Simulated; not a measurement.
## InP: from supercell energies to defect levels (N interstitial)

These are results of DFT PBE, scalar-relativistic, plane waves, PAW, not measurements. (420 eV cutoff, 2×2×2 k-mesh, Gaussian smearing of 0.01 eV, collinear spin in charge 0, -2 alone)

Host crystal, relaxed:

```
CELL_PARAMETERS angstrom
4.20628 0.00000 0.00000
-2.10314 3.64274 0.00000
0.00000 0.00000 6.90505
ATOMIC_POSITIONS crystal
In 0.66667 0.33333 0.50017
In 0.33333 0.66667 0.00017
P 0.66667 0.33333 0.87483
P 0.33333 0.66667 0.37483
```

The N interstitial was set at (0.000, 0.000, 0.179) of the host cell, in a supercell of 48 sites (1270 Å³), relaxed at fixed cell in each charge q. In charges 0, -1 some atom moved by up to 0.5 Å, so the relaxed defect can differ in kind from the start: near the site, 3 In at 2.72 Å, 3 P at 2.78 Å, 3 P at 3.21 Å became 3 In at 2.43 Å, 3 P at 2.99 Å, 3 P at 3.11 Å (charge 0); 3 In at 2.23 Å (charge -1). The host's Kohn–Sham gap is 0.50 eV and its static dielectric constant 14.2 (mean). For each charge: the supercell's free energy over the neutral one with q electrons exchanged at the valence band top, F(q) − F(0) + qE_v; the image-charge term; and the term that aligns the potential far from the defect with the host's.

```tsv
q	F(q) − F(0) + qE_v (eV)	image charge (eV)	alignment (eV)
0	0.000	0.000	0.000
-1	0.641	0.133	-0.062
-2	0.684	0.531	-0.182
```

Task: Add the terms and find the levels between neighbouring charges, ε(q/q′) = [A(q′) − A(q)]/(q − q′), with and without the two corrections.

Result: A(q): 0.000 eV for 0, 0.712 eV for -1, 1.033 eV for -2.
```tsv
level	corrected (eV over E_v)	uncorrected (eV)
(0/-1)	0.71	0.64
(-1/-2)	0.32	0.04
```

As a check, a point charge in a simple cubic cell of this volume has q²αe²/(2εL) = 0.133 q² eV (e² = 14.40 eV Å, α = 2.837, L = 10.83 Å); the shape of the real cell and the anisotropy of ε can change it somewhat. The term grows as q², so it pushes donor levels down and acceptor levels up.

Task: Which of these charges is lowest with the Fermi level at the valence band top, at mid-gap and at the conduction band bottom?

Result: The line A(q) + qE_F that lies lowest gives the charge: 0 at E_F = 0.00 eV, 0 at E_F = 0.25 eV, 0 at E_F = 0.50 eV. The level (0/-1) lies above (-1/-2), so charge -1 is never the lowest: a negative-U pattern, with a direct (0/-2) level at 0.52 eV, outside this gap. (0/-1) falls outside this Kohn–Sham gap, so the change of charge isn't reached within it; the real gap is usually wider and may hold a localised level, while a level that comes from a carrier in the host's bands only marks the band edge and moves with it. In charge -1 the cell has partly filled levels, from a carrier spread over the host's bands, a defect level that the small cell broadens into a band, or a degenerate defect level that the symmetric start can't split, so the levels beside it are doubtful. Charges beyond those computed could lie lower near the band edges.

Task: The neutral defect forms at 4.95 eV with atoms taken from and returned to the elements. What are the formation energies at those three Fermi levels, and what share of sites would hold the defect at 1200 K with E_F at mid-gap, if the host still stood at that temperature?

Result: E_f = E_f(0) + A(q) + qE_F = 4.95, 4.95, 4.95 eV. In the dilute limit the share is exp(−E_f/k_BT) = exp(−4.954/0.1034) = 1.6×10⁻²¹, leaving out degeneracy and vibrational entropy. This is the N-rich limit; a poorer supply of N, or a competing compound of it, raises E_f. The small cell and the narrow Kohn–Sham gap leave errors of tenths of an eV or more, which change the share by orders of magnitude.

The high formation energy makes this interstitial negligible in equilibrium, even in the N-rich limit. Much of the cost probably comes from breaking the very strong bond of N₂ without gaining equally strong bonds in the host. In the neutral cell the three nearest In atoms, at 2.43 Å, are too far for normal In–N bonds; at 2.23 Å in charge -1 they come close to them. This suggests that added electrons enter N 2p-like states and draw in the In cations, as in a nitride.

Such relaxation can produce negative U, but here the pattern isn't secure. Charge -1 was computed without spin, and a spin-polarised or distorted state could lie lower, which would bring the two levels closer together or restore their normal order. The direct (0/-2) level avoids that problem, yet it lies almost at the conduction band edge and would fall inside the gap without the corrections, so the preference for the neutral state in n-type material is not firm. Split interstitials, in which N shares a P site, remain untested competitors.

Timing: 7 of the runs behind this needed 4 s to 21 min of wall time each (median 45 s), on 1 to 4 threads of Arm Neoverse V2 or Intel Xeon at 2.5 GHz (Skylake/Cascade Lake), where recorded. For example: PBE single point (48 atoms), 45 s on 4 threads; PBE relaxation (3 runs, 49 atoms), 6.8 to 21 min each on 4 threads. Launch command of the longest: `dft run input.yaml --threads 4 --pin off --max-ram 10240MiB --backend cpu --events-out ev --progress --plain --runs-dir out`. This isn't a like-for-like benchmark. Some machines were shared, and the program was a development build.
